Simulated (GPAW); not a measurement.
Nb:

```
CELL_PARAMETERS angstrom
-1.66395 1.66395 1.66395
1.66395 -1.66395 1.66395
1.66395 1.66395 -1.66395
ATOMIC_POSITIONS crystal
Nb 0.00000 0.00000 0.00000
```

| Quantity | Value |
| --- | --- |
| Program | GPAW 26.7.0 |
| Task | relaxation of cell and atoms |
| Functional | RPBE |
| Dispersion | D4 |
| Potentials or basis | the program's PAW data sets (release 1.2.1) made for this functional |
| Cutoff | 600 eV |
| Basis | pw |
| k mesh | 11 × 11 × 11 |
| Occupations | fermi-dirac, width 0.05 eV |
| Spin | no spin polarisation |

At the start: pressure -4.6 GPa; volume 18.43 Å³/atom.

Q: How do energy, volume and symmetry change on relaxing?

A: Over 12 steps the energy falls by 7.0 meV/atom and the volume is 17.94 Å³/atom (-2.7 %); space group Im-3m (No. 229, to 0.05 Å).

Step by step:
```csv
step,energy change (eV),largest force (eV/Å),pressure (GPa),volume (Å³)
1,0.0000,0.0000,-4.58,18.43
2,-0.0058,0.0000,-2.03,18.14
3,-0.0057,0.0000,1.86,17.73
4,-0.0060,0.0000,1.59,17.76
5,-0.0065,0.0000,1.08,17.81
6,-0.0069,0.0000,0.43,17.88
7,-0.0069,0.0000,-0.28,17.95
8,-0.0069,0.0000,-0.27,17.95
9,-0.0069,0.0000,-0.25,17.95
10,-0.0069,0.0000,-0.22,17.95
11,-0.0070,0.0000,-0.18,17.94
12,-0.0070,0.0000,-0.14,17.94
```

Final structure:
```cif
data_structure
_symmetry_space_group_name_H-M 'P 1'
_symmetry_Int_Tables_number 1
_cell_length_a 2.8562
_cell_length_b 2.8562
_cell_length_c 2.8562
_cell_angle_alpha 109.471
_cell_angle_beta 109.471
_cell_angle_gamma 109.471
_cell_volume 17.94
loop_
_atom_site_label
_atom_site_type_symbol
_atom_site_fract_x
_atom_site_fract_y
_atom_site_fract_z
_atom_site_occupancy
Nb1 Nb 0.00000 0.00000 0.00000 1
```

Caveat: the real-space grid changes only in steps as the cell moves; pairwise dispersion overbinds metals, which lowers pressure and volume.

Run time: the RPBE+D4 cell relaxation behind this took 1.9 min on one thread of Arm Neoverse V1. The host was shared with other jobs.
